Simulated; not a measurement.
Ba2PdO3 (started from an entry of an open crystallographic database), relaxed with r2SCAN. Space group Immm (No. 71), orthorhombic; a = 3.848 Å, b = 4.101 Å, c = 13.308 Å in the conventional setting, 17.51 Å³ an atom. Ba is surrounded by 7 O at 2.66–2.81 Å; Pd is surrounded by 4 O at 2.05–2.06 Å; O is surrounded by 2 Pd at 2.05 Å and 4 Ba at 2.73 Å; O is surrounded by 1 Pd at 2.06 Å and 5 Ba at 2.66–2.81 Å.

```cif
data_structure
_symmetry_space_group_name_H-M 'Immm'
_symmetry_Int_Tables_number 71
_cell_length_a 3.8485
_cell_length_b 4.1015
_cell_length_c 13.3083
_cell_angle_alpha 90.000
_cell_angle_beta 90.000
_cell_angle_gamma 90.000
_cell_volume 210.06
loop_
_atom_site_label
_atom_site_type_symbol
_atom_site_symmetry_multiplicity
_atom_site_Wyckoff_symbol
_atom_site_fract_x
_atom_site_fract_y
_atom_site_fract_z
_atom_site_occupancy
Ba1 Ba 4 i 0.00000 0.00000 0.64540 1
Pd1 Pd 2 a 0.00000 0.00000 0.00000 1
O1 O 2 d 0.00000 0.50000 0.00000 1
O2 O 4 i 0.00000 0.00000 0.84537 1
```

4 runs of the program on this cell differ in the functional (and in the settings that go with it). Levels are in eV from each run's valence top; v1 is the last filled band, c1 the first empty one.

Run A, mean stress 0.0 GPa (compression positive):
```
point     v4     v3     v2     v1    c1    c2
    Γ  -1.76  -1.54  -0.82  -0.62  0.45  2.99
    X  -1.64  -1.55  -0.70  -0.52  0.29  2.70
   F₂  -1.74  -1.63  -1.12  -0.96  0.62  3.87
   Y₀  -1.54  -0.79  -0.56  -0.36  2.85  4.76
    R  -1.62  -1.55  -1.13  -1.00  0.64  3.81
    W  -1.13  -0.70  -0.32   0.00  1.83  3.02
```

Run B, mean stress +2.0 GPa (compression positive):
```
point     v4     v3     v2     v1     c1    c2
    Γ  -1.74  -1.53  -0.82  -0.64   0.10  2.60
    X  -1.63  -1.55  -0.69  -0.53  -0.07  2.32
   F₂  -1.77  -1.66  -1.10  -0.97   0.29  3.43
   Y₀  -1.53  -0.80  -0.56  -0.37   2.44  4.33
    R  -1.66  -1.59  -1.11  -1.01   0.31  3.37
    W  -1.17  -0.73  -0.35   0.00   1.43  2.61
```

Run C, mean stress -1.0 GPa (compression positive):
```
point     v4     v3     v2     v1    c1    c2
    Γ  -1.58  -1.35  -0.74  -0.53  1.84  4.18
    X  -1.48  -1.38  -0.65  -0.45  1.68  3.90
   F₂  -1.55  -1.48  -1.16  -0.97  2.02  4.98
   Y₀  -1.42  -0.78  -0.64  -0.36  4.42  6.04
    R  -1.55  -1.27  -1.17  -1.01  2.04  4.91
    W  -1.00  -0.59  -0.29   0.00  2.85  4.65
```

Run D, mean stress -6.4 GPa (compression positive):
```
point     v4     v3     v2     v1     c1    c2
    Γ  -1.78  -1.58  -0.85  -0.66  -0.01  2.45
    X  -1.66  -1.58  -0.71  -0.54  -0.17  2.17
   F₂  -1.83  -1.69  -1.12  -1.00   0.20  3.33
   Y₀  -1.58  -0.81  -0.57  -0.38   2.34  4.21
    R  -1.68  -1.64  -1.13  -1.03   0.21  3.27
    W  -1.20  -0.76  -0.36  -0.01   1.32  2.52
```

Task: Match the runs to LDA, PBE, r2SCAN, HSE06.

Result: A is r2SCAN, B is PBE, C is HSE06, D is LDA. In order of the gap: LDA none (overlap 0.17), PBE none (overlap 0.07), r2SCAN 0.29, HSE06 1.68 eV. The stress vanishes for r2SCAN, which relaxed the cell.

(Simulation; spin polarisation is off.)

The runs are scalar-relativistic, without spin-orbit coupling.

The program warns that its thresholds are loose for a hybrid's stress.

Where bands overlap, v1 and c1 are numbered by the electron count and aren't everywhere filled or empty.

Overlapping bands make a metal at that level, for which these meshes are coarse; small forces, stresses and energy differences are uncertain. A small overlap in a semilocal functional can be an artefact that a hybrid or GW lifts.

Wall times with 6 atoms in the input: LDA single point, 21 s on 2 threads; PBE band structure, 26 s on 2 threads; r2SCAN single point, 42 s on 2 threads; PBE relaxation, 96 s on 2 threads; r2SCAN relaxation, 1.8 min on 2 threads; HSE06 single point, 2.8 min on one NVIDIA H100 GPU, with 2 threads. They ran on 2 threads of AMD EPYC 7R13 (Zen 3), plus one NVIDIA H100 GPU for one of the runs. The times give a sense of scale, and aren't a controlled comparison. The hosts were shared with other jobs. The program was a development build.
